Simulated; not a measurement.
SrAuSi3

Computed with an electronic-structure code (plane waves, PAW, 420 eV cutoff): PBE, scalar-relativistic, no spin polarisation, Γ-centred 10×10×10 mesh, 0.05 eV Gaussian smearing. The datasets are the program's generated set soft_2.

```yaml
crystal:
  lattice:
    - [-2.21676, 2.21676, 5.01448]
    - [2.21676, -2.21676, 5.01448]
    - [2.21676, 2.21676, -5.01448]
  atoms:
    - { symbol: Au, position: [0.63193, 0.63193, 0.00000] }
    - { symbol: Si, position: [0.37958, 0.37958, 0.00000] }
    - { symbol: Si, position: [0.25611, 0.75611, 0.50000] }
    - { symbol: Si, position: [0.75611, 0.25611, 0.50000] }
    - { symbol: Sr, position: [0.99877, 0.99877, 0.00000] }
```

The chain of runs began from a structure of the Materials Project database, expanded in volume; all values here are this work's own. Such entries can be computed or ordered models and not known phases.

The geometry was relaxed with PBE and stays fixed; the gap of the first row includes a band path, the others are on their meshes. A negative pressure means that the level wants a smaller cell.

| level | k-mesh | gap (eV) | P (GPa) | rough cost (core-min) |
| --- | --- | --- | --- | --- |
| PBE | 10×10×10 | metal | 0.0 | – |
| LDA | 10×10×10 | metal | -5.2 | 0.5 |
| PBE with spin–orbit coupling | 10×10×10 | metal | -0.4 | 3 |

(1) Give the gap and the pressure for PBEsol (10×10×10).

(2) What do the gap and the pressure become under r²SCAN (10×10×10, 500 eV)?

Answers:

(1) Gap zero (metallic), pressure -3.2 GPa; cost roughly 29 core-seconds.

(2) Gap zero (metallic), pressure -1.5 GPa; cost about 60 core-seconds.

**Reading the ladder.**

To first order a pressure P at this geometry moves the equilibrium volume by ΔV/V ≈ P/B0, with B0 = 82 GPa from PBE's equation of state: PBE with spin–orbit coupling −0.38/82.3 = −0.5 %, about 19.6 Å³/atom; r²SCAN −1.47/82.3 = −1.8 %, about 19.4 Å³/atom; PBEsol −3.18/82.3 = −3.9 %, about 19.0 Å³/atom; LDA −5.22/82.3 = −6.3 %, about 18.5 Å³/atom (from 19.71). These are estimates, not relaxations, and those over 6 % overshoot where the cell shrinks, since it stiffens.

The pressures rise from LDA over PBEsol to PBE. The gradient terms favour an uneven density and so weaken the binding; PBEsol's are smaller than PBE's, and LDA has none.

The cell is a metal with an odd number of electrons, and spin polarisation wasn't tried.

Pressures are a third of the stress tensor's trace; costs are rough, on shared cores (Arm Neoverse V2).
